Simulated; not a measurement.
**Orbital-resolved density of states of ZrCl**

```xyz
4
Lattice="3.3472 0.0000 0.0000 -1.6736 2.8988 0.0000 0.0000 0.0000 9.5681" Properties=species:S:1:pos:R:3 pbc="T T T"
Zr    1.6736    0.9663    6.0387
Zr    0.0000    1.9325    3.5294
Cl    1.6736    0.9663    1.7313
Cl    0.0000    1.9325    7.8368
```

Atom numbers follow the list: Zr1, Zr2, Cl3, Cl4.

The cell is the one relaxed in the Materials Project (mp-1067974), not relaxed further here; entries there can be hypothetical.

These are results of an electronic-structure code, DFT, LDA, all-electron LAPW, scalar-relativistic, not measurements.

Numerical set-up: a Γ-centred 13×13×4 k mesh, Fermi–Dirac smearing of 0.03 eV, basis error target 1 meV/atom, no spin polarisation.

States per eV for one atom of each kind, in 0.4 eV bins named by their centres, from the Fermi level, projected on a minimal set of Löwdin-orthogonalised atomic shells; orbitals are real harmonics on the Cartesian axes, equal curves share a column, and empty bins are left out, as is all above 2.9 eV, near the top of the computed bands.

Zr1 4d:

```
# E all dz2 dxz=dyz dx2-y2=dxy
-6.7 0.06 0.01 0.01 0.01
-6.3 0.27 0.07 0.06 0.04
-5.9 0.16 0.05 0.02 0.03
-5.5 0.29 0.06 0.05 0.06
-5.1 0.37 0.04 0.08 0.09
-4.7 0.17 0.02 0.06 0.02
-4.3 0.24 0.01 0.09 0.02
-3.9 0.16 0.00 0.04 0.04
-3.5 0.01 0.00 0.00 0.00
-2.3 0.02 0.01 0.01 0.00
-1.9 0.28 0.01 0.10 0.03
-1.5 1.39 0.27 0.22 0.34
-1.1 1.69 0.65 0.25 0.27
-0.7 1.43 0.19 0.24 0.38
-0.3 0.42 0.04 0.04 0.15
0.1 1.11 0.38 0.06 0.30
0.5 0.93 0.45 0.04 0.20
0.9 1.37 0.29 0.23 0.31
1.3 1.47 0.12 0.41 0.26
1.7 0.71 0.11 0.15 0.15
2.1 0.62 0.16 0.08 0.15
2.5 0.98 0.22 0.18 0.20
```

Cl3 3p:

```
# E all pz px=py
-6.7 0.39 0.00 0.19
-6.3 1.96 0.24 0.86
-5.9 1.18 0.52 0.33
-5.5 2.16 1.42 0.37
-5.1 2.51 1.77 0.37
-4.7 1.19 0.05 0.57
-4.3 1.79 0.01 0.89
-3.9 1.16 0.00 0.58
-3.5 0.08 0.00 0.04
-2.3 0.06 0.04 0.01
-1.9 0.19 0.08 0.06
-1.5 0.18 0.09 0.05
-1.1 0.17 0.11 0.03
-0.7 0.11 0.04 0.04
-0.3 0.02 0.01 0.01
0.1 0.03 0.01 0.01
0.5 0.03 0.00 0.01
0.9 0.09 0.02 0.04
1.3 0.16 0.01 0.07
1.7 0.08 0.01 0.03
2.1 0.07 0.03 0.02
2.5 0.12 0.06 0.03
```

Zr1 5s:

```
# E all
-6.7 0.02
-6.3 0.11
-5.9 0.08
-5.5 0.15
-5.1 0.09
-4.7 0.03
-4.3 0.02
-3.9 0.01
-2.3 0.08
-1.9 0.36
-1.5 0.23
-1.1 0.09
-0.7 0.04
0.1 0.06
0.5 0.05
0.9 0.03
1.3 0.02
1.7 0.01
2.1 0.02
2.5 0.03
```

Cost: the run behind this (4 atoms in its input) took 76 s on one thread of Intel Xeon 6975P-C (Granite Rapids). The command was `dft run input.yaml --threads 1 --pin off --max-ram 4096MiB --backend cpu --events-out ev --progress --plain --runs-dir out`. The host was shared with other jobs. The program was a development build.
